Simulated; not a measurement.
# GeSe2 (I-42d): further runs

One crystal, GeSe2, is run at these levels: PBE; tasks: single point.

Everything below comes from runs of the program. Logs are shortened: lines on timing, memory, paths and dates and some standing lists are left out, and cuts for length are marked.

## (1) The structure

Symmetry: I-42d, No. 122, tetragonal system. The conventional cell has a = 5.937 Å, b = 5.937 Å, c = 9.571 Å, α = 90.00°, β = 90.00°, γ = 90.00°. Se (site symmetry 2) has 2 Ge at 2.37 Å as nearest neighbours. Ge (site symmetry -4) has 4 Se at 2.37 Å as nearest neighbours.

The cell comes from a database or a generator and needn't be the stable form of this composition.

## (2) Single point, PBE, 26.42 Å³/atom (volume scaled by 0.94)

Contents of input.yaml:

```yaml
crystal:
  lattice:
    - [-2.9077201851, 2.9077201851, 4.6879602049]
    - [2.9077201851, -2.9077201851, 4.6879602049]
    - [2.9077201851, 2.9077201851, -4.6879602049]
  atoms:
    - { symbol: Se, position: [0.11295678, 0.125, 0.48795678] }
    - { symbol: Se, position: [0.875, 0.36295678, 0.98795678] }
    - { symbol: Se, position: [0.375, 0.88704322, 0.01204322] }
    - { symbol: Se, position: [0.63704322, 0.625, 0.51204322] }
    - { symbol: Ge, position: [0.0, 0.0, 0.0] }
    - { symbol: Ge, position: [0.75, 0.25, 0.5] }
kpoints:
  mp_grid: { grid: [6, 6, 6] }
scf:
  occupations: { method: fermi_dirac, width: 0.05 }
hamiltonian:
  xc: pbe
  pseudopotentials: { kind: all_electron, lapw: { basis_error: 0.001 } }
output:
  forces: true
  stress: true
  eigenvalues: true
```

Potentials or basis: all-electron LAPW, scalar-relativistic.

On the command line:

```
dft run input.yaml --threads 4 --pin off --max-ram 12288MiB --backend cpu --events-out ev --progress --plain --runs-dir out
```

What it wrote:

```text
Warning: RAYON_NUM_THREADS=4 ignored (pool sized by the plan → 4); use --threads N
LAPW: plane waves up to 9.623 Å⁻¹, error target 1.0e-3 eV per atom; small_component_spin mean_spin; Ge in spheres of 1.173 Å, 22 of its electrons in bands, Dirac shells []; Se in spheres of 1.152 Å, 24 of its electrons in bands, Dirac shells [] (how accurate: hamiltonian.pseudopotentials.lapw.basis_error, Limitations)
Engine: dft, aarch64-unknown-linux-gnu
Pseudopotentials: kind: all_electron
Pseudopotential: Se, LAPW, valence charge 24, lapw/all_electron/scalar/gaussian/Se, Koelling and Harmon's equation, gaussian nucleus
Pseudopotential: Ge, LAPW, valence charge 22, lapw/all_electron/scalar/gaussian/Ge, Koelling and Harmon's equation, gaussian nucleus
Functional definition: PBE
  parameter kappa = 0.804
  parameter beta = 0.06672455060314922
  exchange = pbe_x(kappa = kappa, mu = beta*pi^2/3)
  correlation = pbe_c(beta = beta)
Crystal: 6 atoms, lattice volume = 158.544 Å³
Basis set: ecut = 352.84452684047994 eV, 2375 PW (Γ), FFT grids on a1+a3, a2+a3, a3, exchange–correlation at level 2
Bands: 84, of which v1, the nominal top of the filled ones, is band 70 counted from 1 (69 counted from 0)
Symmetry: 8 space group operations
Space group: I-42d (ITA 122), of the structure as read, at distance tolerance 5.4e-5 Å
k-points: 30 of 216 (time reversal used)
Non-local potential: Se, projectors of the file, none
Non-local potential: Ge, projectors of the file, none
Initial density: superposition of atomic densities (chi_scale 0.1, normalization cell, long waves kept (reshape's long-wave potential 0.05 eV rms))
Initial wavefunctions: plane waves of lowest kinetic energy (no species holds an atomic orbital)
Functional: x = pbe(κ = 0.804, μ = 0.2195149727645171), c = pbe(β = 0.06672455060314922)
iter 1 solved again at ethr=1.07e-3 eV; its pass at ethr=1.00e-1 eV (dr2=1.50e0 eV) is discarded
SCF iter   1: F=—  HF=-378736.941674 eV  |F-HF|=—  |Δ(HF+E_count)|=         —  Δρ=2.72e-2  dr2=1.50e0  ethr=1.07e-3  ⟨swp⟩=2.0  Hψ=15845  notcnv=0
preconditioner: auto → Resta (q_TF=auto, 2.672 Å⁻¹)  ε∞=2.3  [insulator: Δε(μ)=2.130 eV  Ē_g=18.783 eV  σ=0.050 eV  W_gap=1.00  n_scr=58 (ndim 8)  ℏωp=21.3 eV  f_vac=0.203  D(μ)=0.00/eV (n_scr^D=0)  ε∞_Penn≈2.3]
SCF iter   2: F=—  HF=-378736.576352 eV  |F-HF|=—  |Δ(HF+E_count)|=   3.65e-1  Δρ=1.36e-2  dr2=3.06e-1  ethr=1.07e-3  ⟨swp⟩=2.1  Hψ=7353  notcnv=0
SCF iter   3: F=—  HF=-378736.539227 eV  |F-HF|=—  |Δ(HF+E_count)|=   3.71e-2  Δρ=5.23e-3  dr2=5.06e-2  ethr=2.18e-4  ⟨swp⟩=2.0  Hψ=7348  notcnv=0
iter 4 solved again at ethr=2.50e-6 eV; its pass at ethr=3.61e-5 eV (dr2=3.51e-3 eV) is discarded
SCF iter   4: F=—  HF=-378736.536105 eV  |F-HF|=—  |Δ(HF+E_count)|=         —  Δρ=1.30e-3  dr2=3.50e-3  ethr=2.50e-6  ⟨swp⟩=2.0  Hψ=12193  notcnv=0
the basis was enlarged: its passes take 626.5 KiB over the memory plan, 4 of 4 planned eigensolver slots
SCF iter   5: F=—  HF=-378736.535820 eV  |F-HF|=—  |Δ(HF+E_count)|=   2.85e-4  Δρ=4.57e-4  dr2=3.71e-4  ethr=2.50e-6  ⟨swp⟩=3.0  Hψ=7060  notcnv=0
SCF iter   6: F=—  HF=-378736.536378 eV  |F-HF|=—  |Δ(HF+E_count)|=   5.58e-4  Δρ=1.17e-4  dr2=2.67e-5  ethr=2.65e-7  ⟨swp⟩=3.0  Hψ=7431  notcnv=0
SCF iter   7: F=—  HF=-378736.536381 eV  |F-HF|=—  |Δ(HF+E_count)|=   3.01e-6  Δρ=6.73e-5  dr2=6.82e-6  ethr=1.91e-8  ⟨swp⟩=3.0  Hψ=7281  notcnv=0
SCF iter   8: F=—  HF=-378736.536399 eV  |F-HF|=—  |Δ(HF+E_count)|=   1.77e-5  Δρ=1.22e-5  dr2=2.55e-7  ethr=4.87e-9  ⟨swp⟩=3.0  Hψ=7405  notcnv=0
SCF iter   9: F=-378736.536399 eV  HF=-378736.536399 eV  |F-HF|=3.02e-8  |Δ(HF+E_count)|=   7.47e-7  Δρ=3.02e-6  dr2=1.98e-8  ethr=1.82e-10  ⟨swp⟩=3.0  Hψ=7410  notcnv=0
SCF 1 converged in 9 iterations: F = -378736.536399 eV  dr2 = 1.98e-8
SCF converged after 9 iterations
Free energy (F): -378736.536399 eV
Harris-Foulkes:  -378736.536399 eV  (|F-HF|=3.02e-8)
Internal energy: -378736.536399 eV  (E = F + TS)
E sigma→0 (E₀):  -378736.536399 eV
Fermi energy:    7.962491 eV
--- Per-component energies (eV) ---
  E_band       = -8736.161362
  E_kinetic    = 387417.228535
  E_xc         = -13925.217912
  E_electrostatic = -752228.547023  (all electrons and nuclei)
  E_smearing   = -0.000000  (= −TS)
  E_closure    = 0.000000  (closes the sum)
  E_atoms      = -378712.287864  (free atoms, spherical and without spin; not in F)
  Σ components = -378736.536399   (vs F -378736.536399, Δ=0.00e0)
  Basis errors (estimates in eV, not in F): energy 5.2e-4 per atom: plane waves 4.7e-4 (2.8e-4 summed), levels above the bands 5.6e-75, relativity 3.4e-8, radial functions 4.4e-5, core shells 1.3e-9; eigenvalues (radial functions only) 1.2e-6; not estimated: angular momenta, meshes, grids; target (lapw.basis_error) 1.0e-3; muffin-tin radii Ge 1.173 Å, Se 1.152 Å
--- Forces (eV/Å), atoms counted from 1 ---
  atom   1  Se    -0.00000000     0.91897709     0.00000000
  atom   2  Se     0.91897709     0.00000000     0.00000000
  atom   3  Se    -0.91897709     0.00000000    -0.00000000
  atom   4  Se     0.00000000    -0.91897709    -0.00000000
  atom   5  Ge    -0.00000000     0.00000000     0.00000000
  atom   6  Ge    -0.00000000    -0.00000000     0.00000000
  max |Σ_I F_I| component: 1.08e-16 eV/Å
--- Stress (GPa, compression-positive) ---
        6.727989       0.000000       0.000000
        0.000000       6.727989      -0.000000
        0.000000      -0.000000       5.076827
  P = ⅓ Tr σ = 6.1776 GPa (61.776 kbar)
--- Band table (eV; the first three rows and the last of 30) ---
  k-point 0: bands = ["-200.2717", "-200.2717", "-200.2717", "-200.2717", "-156.7862", "-156.7862", "-139.8353", "-139.8353", "-139.8353", "-139.8353", "-139.7680", "-139.7680", "-139.7680", "-139.7680", "-139.6128", "-139.6128", "-139.6128", "-139.6128", "-103.9235", "-103.9235", "-103.9166", "-103.9166", "-103.9166", "-103.9166", "-40.0625", "-40.0621", "-40.0620", "-40.0620", "-40.0613", "-40.0609", "-40.0609", "-40.0607", "-39.9323", "-39.9320", "-39.9320", "-39.9319", "-39.8781", "-39.8780", "-39.8779", "-39.8779", "-39.8543", "-39.8542", "-39.8542", "-39.8542", "-17.7360", "-17.7203", "-17.7203", "-17.7198", "-17.7027", "-17.7027", "-17.6817", "-17.6782", "-17.6754", "-17.6728", "-7.4706", "-5.3065", "-5.3065", "-4.8697", "-2.2325", "1.1965", "2.2905", "2.2905", "3.1522", "3.5544", "5.0481", "5.1113", "5.1113", "6.6789", "6.6789", "7.0638", "9.1660", "9.6108", "9.6743", "11.7078", "11.7078", "12.1917", "14.0357", "14.1304", "14.1304", "15.1577", "15.7051", "16.2027", "16.6520", "16.6520"]
  k-point 1: bands = ["-200.2717", "-200.2717", "-200.2717", "-200.2717", "-156.7862", "-156.7862", "-139.8353", "-139.8353", "-139.8353", "-139.8353", "-139.7680", "-139.7680", "-139.7680", "-139.7680", "-139.6128", "-139.6128", "-139.6128", "-139.6128", "-103.9235", "-103.9235", "-103.9166", "-103.9166", "-103.9166", "-103.9166", "-40.0625", "-40.0621", "-40.0621", "-40.0621", "-40.0613", "-40.0609", "-40.0609", "-40.0607", "-39.9323", "-39.9320", "-39.9320", "-39.9319", "-39.8781", "-39.8780", "-39.8780", "-39.8779", "-39.8543", "-39.8543", "-39.8542", "-39.8541", "-17.7355", "-17.7237", "-17.7191", "-17.7166", "-17.7039", "-17.7038", "-17.6809", "-17.6779", "-17.6756", "-17.6731", "-7.3408", "-5.5088", "-5.3492", "-4.9431", "-1.9943", "0.7847", "2.3962", "2.6991", "3.3896", "3.4533", "5.1460", "5.2022", "5.2977", "6.0724", "6.5758", "6.7285", "9.6608", "9.7108", "10.2976", "11.5194", "11.7843", "12.3167", "13.4075", "13.5941", "14.5715", "15.1668", "15.6477", "15.6955", "16.4142", "16.5935"]
  k-point 2: bands = ["-200.2717", "-200.2717", "-200.2717", "-200.2717", "-156.7862", "-156.7862", "-139.8353", "-139.8353", "-139.8353", "-139.8353", "-139.7680", "-139.7680", "-139.7680", "-139.7680", "-139.6128", "-139.6128", "-139.6128", "-139.6128", "-103.9235", "-103.9235", "-103.9166", "-103.9166", "-103.9166", "-103.9166", "-40.0624", "-40.0622", "-40.0621", "-40.0621", "-40.0612", "-40.0610", "-40.0608", "-40.0607", "-39.9322", "-39.9320", "-39.9320", "-39.9320", "-39.8781", "-39.8780", "-39.8780", "-39.8780", "-39.8543", "-39.8543", "-39.8541", "-39.8541", "-17.7337", "-17.7274", "-17.7158", "-17.7133", "-17.7069", "-17.7064", "-17.6792", "-17.6768", "-17.6762", "-17.6741", "-6.9804", "-5.9528", "-5.4046", "-5.1497", "-1.4264", "0.0589", "2.7908", "3.1829", "3.2433", "3.9037", "4.6859", "5.3118", "5.8172", "6.0826", "6.3939", "6.5361", "9.5718", "9.6395", "10.7593", "11.5425", "11.6800", "12.1225", "12.4617", "13.8837", "14.3522", "14.8213", "15.3165", "15.7146", "16.2158", "16.5028"]
  k-point 29: bands = ["-200.2717", "-200.2717", "-200.2717", "-200.2717", "-156.7862", "-156.7862", "-139.8353", "-139.8353", "-139.8353", "-139.8353", "-139.7680", "-139.7680", "-139.7680", "-139.7680", "-139.6128", "-139.6128", "-139.6128", "-139.6128", "-103.9235", "-103.9235", "-103.9166", "-103.9166", "-103.9166", "-103.9166", "-40.0624", "-40.0624", "-40.0620", "-40.0620", "-40.0610", "-40.0610", "-40.0609", "-40.0609", "-39.9321", "-39.9321", "-39.9320", "-39.9320", "-39.8781", "-39.8781", "-39.8779", "-39.8779", "-39.8542", "-39.8542", "-39.8542", "-39.8542", "-17.7278", "-17.7278", "-17.7222", "-17.7222", "-17.7006", "-17.7006", "-17.6796", "-17.6796", "-17.6747", "-17.6747", "-6.4919", "-6.4919", "-5.3814", "-5.3814", "-0.5466", "-0.5466", "3.1269", "3.1269", "4.6535", "4.6535", "4.8403", "4.8403", "4.9810", "4.9810", "6.5420", "6.5420", "8.8652", "8.8652", "10.0411", "10.0411", "11.9161", "11.9161", "13.6918", "13.6918", "14.1396", "14.1396", "15.8079", "15.8079", "17.1995", "17.1995"]
```

Run time: 99 s. Hardware: 4 threads of Arm Neoverse V1, shared host; peak memory 1.2 GiB.

Results:

| Quantity | Value |
| --- | --- |
| Free energy | -378736.5364 eV |
| Pressure | 6.2 GPa |
| Largest force | 0.919 eV/Å |
| Band gap on the k mesh | 1.80 eV, indirect (least direct gap 2.10 eV) |

## (3) Single point, PBE, 26.99 Å³/atom (volume scaled by 0.96)

Edit input.yaml of step 2 so:

```diff
@@ -2,5 +2,5 @@
   lattice:
-    - [-2.9077201851, 2.9077201851, 4.6879602049]
-    - [2.9077201851, -2.9077201851, 4.6879602049]
-    - [2.9077201851, 2.9077201851, -4.6879602049]
+    - [-2.9281977624, 2.9281977624, 4.7209750969]
+    - [2.9281977624, -2.9281977624, 4.7209750969]
+    - [2.9281977624, 2.9281977624, -4.7209750969]
   atoms:
```

Potentials or basis: all-electron LAPW, scalar-relativistic.

On the command line:

```
dft run input.yaml --threads 4 --pin off --max-ram 12288MiB --backend cpu --events-out ev --progress --plain --runs-dir out
```

It took 98 s on 4 threads of Arm Neoverse V1, shared host; peak memory 1.2 GiB.

Results (log left out):

```yaml
Free_energy: -378736.6501 eV
Pressure: 4.7 GPa
Largest_force: 0.693 eV/Å
Band_gap_on_the_k_mesh: 1.76 eV, indirect (least direct gap 2.00 eV)
```

## (4) Single point, PBE, 27.55 Å³/atom (volume scaled by 0.98)

Edit input.yaml of step 3 so:

```diff
@@ -2,5 +2,5 @@
   lattice:
-    - [-2.9281977624, 2.9281977624, 4.7209750969]
-    - [2.9281977624, -2.9281977624, 4.7209750969]
-    - [2.9281977624, 2.9281977624, -4.7209750969]
+    - [-2.9483928679, 2.9483928679, 4.7535345747]
+    - [2.9483928679, -2.9483928679, 4.7535345747]
+    - [2.9483928679, 2.9483928679, -4.7535345747]
   atoms:
```

On the command line:

```
dft run input.yaml --threads 4 --pin off --max-ram 12288MiB --backend cpu --events-out ev --progress --plain --runs-dir out
```

It took 96 s on 4 threads of Arm Neoverse V1, shared host; peak memory 1.2 GiB.

Results (log left out):

```
Free energy            : -378736.7333 eV
Pressure               : 3.3 GPa
Largest force          : 0.484 eV/Å
Band gap on the k mesh : 1.71 eV, indirect (least direct gap 1.91 eV)
```

## (5) Single point, PBE, 28.11 Å³/atom

Edit input.yaml of step 4 so:

```diff
@@ -2,5 +2,5 @@
   lattice:
-    - [-2.9483928679, 2.9483928679, 4.7535345747]
-    - [2.9483928679, -2.9483928679, 4.7535345747]
-    - [2.9483928679, 2.9483928679, -4.7535345747]
+    - [-2.9683150457, 2.9683150457, 4.7856540259]
+    - [2.9683150457, -2.9683150457, 4.7856540259]
+    - [2.9683150457, 2.9683150457, -4.7856540259]
   atoms:
```

On the command line:

```
dft run input.yaml --threads 4 --pin off --max-ram 12288MiB --backend cpu --events-out ev --progress --plain --runs-dir out
```

Run time: 95 s. Hardware: 4 threads of Arm Neoverse V1, shared host; peak memory 1.2 GiB.

Results (log left out):

```
Free energy            : -378736.7894 eV
Pressure               : 2.1 GPa
Largest force          : 0.291 eV/Å
Band gap on the k mesh : 1.67 eV, indirect (least direct gap 1.82 eV)
```

## (6) Single point, PBE, 28.67 Å³/atom (volume scaled by 1.02)

Edit input.yaml of step 5 so:

```diff
@@ -2,5 +2,5 @@
   lattice:
-    - [-2.9683150457, 2.9683150457, 4.7856540259]
-    - [2.9683150457, -2.9683150457, 4.7856540259]
-    - [2.9683150457, 2.9683150457, -4.7856540259]
+    - [-2.9879733341, 2.9879733341, 4.8173480226]
+    - [2.9879733341, -2.9879733341, 4.8173480226]
+    - [2.9879733341, 2.9879733341, -4.8173480226]
   atoms:
```

Potentials or basis: all-electron LAPW, scalar-relativistic.

On the command line:

```
dft run input.yaml --threads 4 --pin off --max-ram 12288MiB --backend cpu --events-out ev --progress --plain --runs-dir out
```

Wall time 93 s (4 threads of Arm Neoverse V1, shared host); peak memory 1.2 GiB.

It converged, with:

```
Free energy            : -378736.8209 eV
Pressure               : 1.0 GPa
Largest force          : 0.113 eV/Å
Band gap on the k mesh : 1.62 eV, indirect (least direct gap 1.73 eV)
```

## (7) Single point, PBE, 29.24 Å³/atom (volume scaled by 1.04)

Edit input.yaml of step 6 so:

```diff
@@ -2,5 +2,5 @@
   lattice:
-    - [-2.9879733341, 2.9879733341, 4.8173480226]
-    - [2.9879733341, -2.9879733341, 4.8173480226]
-    - [2.9879733341, 2.9879733341, -4.8173480226]
+    - [-3.0073763021, 3.0073763021, 4.8486303798]
+    - [3.0073763021, -3.0073763021, 4.8486303798]
+    - [3.0073763021, 3.0073763021, -4.8486303798]
   atoms:
```

On the command line:

```
dft run input.yaml --threads 4 --pin off --max-ram 12288MiB --backend cpu --events-out ev --progress --plain --runs-dir out
```

It took 90 s on 4 threads of Arm Neoverse V1, shared host; peak memory 1.2 GiB.

It converged, with:

```
Free energy            : -378736.8305 eV
Pressure               : 0.0 GPa
Largest force          : 0.052 eV/Å
Band gap on the k mesh : 1.58 eV, indirect (least direct gap 1.65 eV)
```

## (8) Single point, PBE, 29.80 Å³/atom (volume scaled by 1.06)

Edit input.yaml of step 7 so:

```diff
@@ -2,5 +2,5 @@
   lattice:
-    - [-3.0073763021, 3.0073763021, 4.8486303798]
-    - [3.0073763021, -3.0073763021, 4.8486303798]
-    - [3.0073763021, 3.0073763021, -4.8486303798]
+    - [-3.0265320816, 3.0265320816, 4.8795142085]
+    - [3.0265320816, -3.0265320816, 4.8795142085]
+    - [3.0265320816, 3.0265320816, -4.8795142085]
   atoms:
```

On the command line:

```
dft run input.yaml --threads 4 --pin off --max-ram 12288MiB --backend cpu --events-out ev --progress --plain --runs-dir out
```

Wall time 89 s (4 threads of Arm Neoverse V1, shared host); peak memory 1.2 GiB.

The run converged. Its results:

| Quantity | Value |
| --- | --- |
| Free energy | -378736.8205 eV |
| Pressure | -0.9 GPa |
| Largest force | 0.205 eV/Å |
| Band gap on the k mesh | 1.53 eV, indirect (least direct gap 1.58 eV) |

## (9) The reference run

An earlier run on the cell as given: functional PBE; potentials or basis all-electron LAPW, scalar-relativistic; cutoff 335 eV (chosen from the basis error); basis error allowed 0.001 eV/atom; k mesh 6 × 6 × 6; occupations fermi-dirac, width 0.05 eV; no spin polarisation.

- Pressure: 2.1 GPa
- Largest force: 0.291 eV/Å
- Band gap on the k mesh: 1.67 eV, indirect (least direct gap 1.82 eV)
- Loewdin charges: Se -0.12; Ge +0.40 e
